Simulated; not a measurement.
MoPt: equation of state with LDA

Crystal: MoPt.

```
Pt Mo
1.0
     2.82147    0.00000    0.00000
    -1.41074    2.44347    0.00000
     0.00000    0.00000    4.52709
Pt Mo
1 1
Direct
  0.33333 0.66667 0.50000
  0.66667 0.33333 0.00000
```

The cell comes from a database or a generator and needn't be the stable form of this composition.

* Program: an electronic-structure code
* Task: equation of state
* Functional: LDA
* Potentials or basis: built-in PAW
* Cutoff: 420 eV
* Density cutoff: 1680 eV
* k mesh: 11 × 11 × 6
* Occupations: fermi-dirac, width 0.05 eV
* Spin: no spin polarisation

- Equilibrium volume: 14.72 Å³/atom (rough: see the caveat)
- Bulk modulus at fixed shape and positions: 312 GPa (rough)

Energy against volume, from the lowest point:
| volume (Å³/atom) | energy (meV/atom) |
| --- | --- |
| 14.669 | 0.00 |
| 14.981 | 3.99 |
| 15.293 | 19.61 |
| 15.605 | 45.52 |
| 15.917 | 80.51 |
| 16.230 | 123.52 |
| 16.542 | 173.59 |

All runs of the series together: 16 s on 2 threads of Intel(R) Xeon(R) Processor @ 2.70GHz, with other jobs on the host.

Caveat: the minimum lies near or beyond the end of the volumes run; the cell was scaled at fixed shape and fractional positions, which overstates the stiffness of a crystal with free parameters, most of all of layers and chains. Spin-orbit coupling is left out, which matters for the levels of Pt.
